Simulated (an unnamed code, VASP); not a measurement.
## Two plane-wave programs on Li2S

```
Li S
1.0
     0.00000    2.84528    2.84528
     2.84528    0.00000    2.84528
     2.84528    2.84528    0.00000
Li S
2 1
Direct
  0.25000 0.25000 0.25000
  0.75000 0.75000 0.75000
  0.00000 0.00000 0.00000
```

Alike in both runs: functional r2SCAN; k mesh 8 × 8 × 8; occupations gaussian, width 0.02 eV; no spin polarisation.

The unnamed code relaxed the structure, and its values are those at the end. VASP's run is a single point on that final structure, the one shown.

```csv
,VASP,unnamed code
version,VASP 6.6.1,unnamed code
potentials or method,"VASP PAW PBE potentials, release 64 (Li_sv, S)","scalar-relativistic, plane waves, PAW"
plane-wave cutoff (eV),520,520
valence electrons in the cell,12,12
```

|  | VASP | unnamed code | unnamed code less VASP |
| --- | --- | --- | --- |
| gap on the k mesh at the Fermi level (eV) | 3.86 | 3.87 | +0.015 |
| least direct gap on the mesh (eV) | 5.05 | 4.96 | -0.094 |

Caveats: the PAW data sets were made with another functional, which shifts forces and pressure a little (VASP). r2SCAN opens gaps a little over a GGA but as a rule still falls short of measured ones. A k mesh can miss the band edges.

How long it took:

- unnamed code: 11 s of wall time on 1 thread of an Arm Neoverse V1, started by `dft run input.yaml --threads 1 --pin off --max-ram 2048MiB --backend cpu --events-out ev --progress --plain --runs-dir out`.

Each time is that of a single run on a shared host, so it is rough. The unnamed code's time covers its whole relaxation, of 4 steps. The unnamed code was a development build. These times show the scale of the cost.
